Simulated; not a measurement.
# GaP: the cost of one run

Program: an electronic-structure code. Level of theory: DFT PBEsol, scalar-relativistic, plane waves, PAW. These are calculated values, not measurements.

### Step 1. The system as given

It takes space group P6_3mc (No. 186, hexagonal). The conventional cell has a = 3.842 Å, b = 3.842 Å, c = 6.333 Å, α = 90.00°, β = 90.00°, γ = 120.00°. Ga (site symmetry 3m) is surrounded by 4 P at 2.36 to 2.37 Å. P (site symmetry 3m) is surrounded by 4 Ga at 2.36 to 2.37 Å.

As a file:

```cif
data_structure
_symmetry_space_group_name_H-M 'P6_3mc'
_symmetry_Int_Tables_number 186
_cell_length_a 3.8417
_cell_length_b 3.8417
_cell_length_c 6.3329
_cell_angle_alpha 90.000
_cell_angle_beta 90.000
_cell_angle_gamma 120.000
_cell_volume 80.94
loop_
_atom_site_label
_atom_site_type_symbol
_atom_site_symmetry_multiplicity
_atom_site_Wyckoff_symbol
_atom_site_fract_x
_atom_site_fract_y
_atom_site_fract_z
_atom_site_occupancy
Ga1 Ga 2 b 0.66667 0.33333 0.50005 1
P1 P 2 b 0.66667 0.33333 0.87394 1
```

The structure comes from the Materials Project (structure only).

### Step 2. A change within a subgroup

Against the listed cell: strain xx, yy, zz, yz, xz, xy = -0.1, +1.6, +0.8, +2.3, -4.0, +1.4 %; atoms moved by 0.10 Å root mean square, at most 0.15 Å.

input.yaml reads:

```yaml
crystal:
  lattice:
    - [3.8389912642, 0.0540914019, -0.1536687554]
    - [-1.8726511039, 3.3516824337, 0.1536554115]
    - [-0.2533173092, 0.1462274167, 6.3827095813]
  atoms:
    - { symbol: Ga, position: [0.6634929985, 0.3365070015, 0.4940987411] }
    - { symbol: Ga, position: [0.3428410892, 0.6571589108, -0.0116172505] }
    - { symbol: P, position: [0.6769254287, 0.3230745713, 0.8744154749] }
    - { symbol: P, position: [0.3167404836, 0.6832595164, 0.3911030345] }
basis:
  ecutwfc: 420
kpoints:
  mp_grid: { grid: [9, 9, 4] }
hamiltonian:
  xc: pbesol
scf:
  occupations: { method: gaussian, width: 0.02 }
output:
  forces: true
  stress: true
  eigenvalues: true
```

Run with:

```
dft run input.yaml --threads 1 --pin off --max-ram 1331MiB --backend cpu --events-out ev --progress --plain --runs-dir out
```

What time and memory should one allow on 1 thread of an x86-64 CPU, shared host?

About 59 s, with a peak of 0.52 GiB.
